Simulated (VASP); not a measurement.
Set up this calculation in VASP 6.6.1, as the native input.

```yaml
Task: relaxation of cell and atoms
Functional: PBEsol
Potentials_or_basis: VASP PAW PBE potentials, release 64 (Pt, Zn)
Cutoff: 600 eV
k_mesh: 9 × 9 × 8
Occupations: fermi-dirac, width 0.05 eV
Spin: no spin polarisation
Target_pressure: 30 GPa
Further_INCAR_settings: ALGO = Fast; EDIFF = 1e-06; IBRION = 2; EDIFFG = -0.01; NSW = 60; ISIF = 3
Target_pressure: 30 GPa
```

The structure of ZnPt lies in POSCAR:

```
ZnPt
1.0
    2.8640000000      0.0000000000      0.0000000000
    0.0000000000      2.8640000000      0.0000000000
    0.0000000000      0.0000000000      3.5100000000
Pt Zn
1 1
Direct
    0.0000000000      0.0000000000      0.0000000000
    0.5000000000      0.5000000000      0.5000000000
```

These files were run (other wordings do the same):

INCAR

```
ALGO = Fast ; EDIFF = 1E-6
EDIFFG = -0.01 ; ENCUT = 600
GGA = PS ; IBRION = 2
ISIF = 3 ; ISMEAR = -1
LASPH = True ; LCHARG = False
LREAL = False ; LWAVE = False
NELM = 80 ; NSW = 60
PREC = Accurate ; PSTRESS = 300
SIGMA = 0.05
```

KPOINTS

```
k-points
0
Gamma
  9 9 8
```

Potentials or basis: VASP PAW PBE potentials, release 64 (Pt, Zn).

Command:

```console
$ cat potpaw_PBE.64/Pt/POTCAR potpaw_PBE.64/Zn/POTCAR > POTCAR
$ mpirun -np 1 vasp_std > vasp.out
```

It gave:

```yaml
Relaxed_volume: 12.52 Å³/atom
Relaxed_cell: a = 2.754 Å, b = 2.754 Å, c = 3.301 Å, α = 90.00°, β = 90.00°, γ = 90.00°
Space_group_after_relaxing_to_0.05_Å: P4/mmm (No. 123)
Energy_change_on_relaxing_the_enthalpy_is_what_falls: +115.4 meV/atom
Ionic_steps: 14
Pressure_after_relaxing: 30.1 GPa
Band_gap_on_the_k_mesh: none (metal or under the smearing width)
```

Caveat: the cell is relaxed towards a set pressure, so the enthalpy falls and the energy may rise; the PAW data sets were made with another functional, which shifts forces and pressure a little.

It took 4.1 min on 1 thread of Intel(R) Xeon(R) 6975P-C (Granite Rapids) (shared host), peak memory 0.21 GiB.
